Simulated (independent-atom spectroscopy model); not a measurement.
LiSn: microprobe k-ratios

Material: LiSn, density 5.08 g/cm³ (from a cell in the Crystallography Open Database). Simulated microprobe data: single-scattering Monte Carlo (8000 tracks, Dirac elastic cross sections, Joy-Luo stopping), k-ratios against notional pure-element standards, absorption on the way out, no fluorescence or Coster-Kronig feeding. H to Be give no line.

Input settings:

```yaml
task: "epma"
elements: ["Li", "Sn"]
counts: [1, 1]
density: 5.08   # g/cm^3
beam_energy: 25.0   # keV
take_off_angle: 40   # deg
```

Beam 25 keV at normal incidence, take-off angle 40°.

| line | mass share (%) | k-ratio | k / mass fraction | escaping fraction | mean depth (nm) |
| --- | --- | --- | --- | --- | --- |
| Sn Lα | 94.5 | 0.931 | 0.99 | 0.79 | 770 |

Run: 1.0 s of CPU time on 1 thread of Intel(R) Xeon(R) Processor @ 2.60GHz (shared host), peak memory 0.87 GiB. The time includes the standards where they had not yet been cached.
